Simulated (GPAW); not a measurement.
Wanted: an ASE script for a GPAW 26.7.0 run.

- Task: single point
- Functional: PBE
- Potentials or basis: GPAW PAW data sets (gpaw-data 1.2.1)
- Cutoff: 600 eV
- Basis: pw
- k mesh: 9 × 9 × 8
- Occupations: fermi-dirac, width 0.05 eV
- Spin: no spin polarisation
- Maxiter: 150

The system is ZnPt.

```
Pt Zn
1.0
     2.86400    0.00000    0.00000
     0.00000    2.86400    0.00000
     0.00000    0.00000    3.51000
Pt Zn
1 1
Direct
  0.00000 0.00000 0.00000
  0.50000 0.50000 0.50000
```

These files were run (other wordings do the same):

run.py

```python
from ase import Atoms
from ase.dft.bandgap import bandgap
from ase.io import write
from ase.units import Bohr, GPa
from gpaw import GPAW, PW
from gpaw.elf import elf_from_dft_calculation

atoms = Atoms(['Pt', 'Zn'],
              cell=[[2.864, 0.0, 0.0],
                    [0.0, 2.864, 0.0],
                    [0.0, 0.0, 3.51]],
              scaled_positions=[[0.0, 0.0, 0.0],
                                [0.5, 0.5, 0.5]],
              pbc=True)

calc = GPAW(mode=PW(600),
            xc='PBE',
            kpts={'size': (9, 9, 8), 'gamma': True},
            occupations={'name': 'fermi-dirac', 'width': 0.05},
            nbands=25,
            convergence={'density': 1e-05, 'energy': 1e-05},
            maxiter=150,
            txt='gpaw.txt')
atoms.calc = calc
energy = atoms.get_potential_energy()
forces = atoms.get_forces()
stress = atoms.get_stress()
calc.write('gs.gpw')
write('result.traj', atoms)
print(f'Energy: {energy:.6f} eV')
print('Forces (eV/A):')
print(forces.round(4))
print('Stress (GPa):', (stress / GPa).round(3))
print('Fermi level:', round(calc.get_fermi_level(), 4), 'eV')
print(f'Gap: {bandgap(calc)[0]:.4f} eV, direct: {bandgap(calc, direct=True)[0]:.4f} eV')

# fields on the real-space grid
write('density.cube', atoms, data=calc.get_pseudo_density() * Bohr**3)
write('potential.cube', atoms, data=calc.get_electrostatic_potential())
write('elf.cube', atoms, data=elf_from_dft_calculation(calc).data)
```

Potentials or basis: GPAW PAW data sets (gpaw-data 1.2.1), pw.

The run is started by

```sh
$ OMP_NUM_THREADS=1 python run.py
```

It gave:

* Pressure: 2.3 GPa
* Band gap on the k mesh: none (metal or under the smearing width)

Wall time 40 s on 1 thread of Arm Neoverse V1, on a shared host, peak memory 0.17 GiB.
